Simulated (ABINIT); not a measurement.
The system is PbO (Litharge).

```
CELL_PARAMETERS angstrom
3.99000 0.00000 0.00000
0.00000 3.99000 0.00000
0.00000 0.00000 5.01000
ATOMIC_POSITIONS crystal
Pb 0.50000 0.00000 0.76000
Pb 0.00000 0.50000 0.24000
O 0.50000 0.50000 0.00000
O 0.00000 0.00000 0.00000
```

Base run:

```yaml
Program: ABINIT 10.8.3 (patched build)
Functional: PBEsol
Potentials_or_basis: JTH PAW PBE v2.0
Cutoff: 626 eV
k_mesh: 6 × 6 × 5
Occupations: fermi-dirac, width 0.05 eV
Spin: no spin polarisation
```

Its results: band gap on the k mesh 1.11 eV, indirect (least direct gap 2.05 eV); pressure -0.8 GPa; largest force 0.274 eV/Å.

Q: After a change of settings the same cell gave: band gap on the k mesh 1.93 eV, indirect (least direct gap 2.35 eV); pressure -0.8 GPa; largest force 0.228 eV/Å. Which change was it?
A. k mesh from 6 × 6 × 5 to 3 × 3 × 2
B. functional from PBEsol to PBE; k mesh from 6 × 6 × 5 to 4 × 4 × 4
C. functional from PBEsol to LDA; potentials or basis from JTH PAW PBE v2.0 to JTH PAW LDA v2.0
D. k mesh from 6 × 6 × 5 to 4 × 4 × 4

A: A.

Caveats: some runs use coarse meshes; the PAW data sets were made with another functional, which shifts forces and pressure a little; spin-orbit coupling is left out, which as a rule narrows the gap of such compounds by several tenths of an eV; an odd mesh through Γ misses points on the zone boundary, where band edges often lie.

The runs don't all hold the same shells in valence.

Wall-clock times with 4 atoms in the input: PBE single point (3 runs), 67 s to 5.2 min each; PBEsol single point (3 runs), 67 s to 4.9 min each; PBEsol band structure, 3.4 min; LDA single point, 4 min. They ran on one thread of Intel Xeon at 2.7 GHz. Launch command: `abinit run.abi > log 2>&1`. The times give a sense of scale, and aren't a controlled comparison. The hosts were shared, so the times are rough.
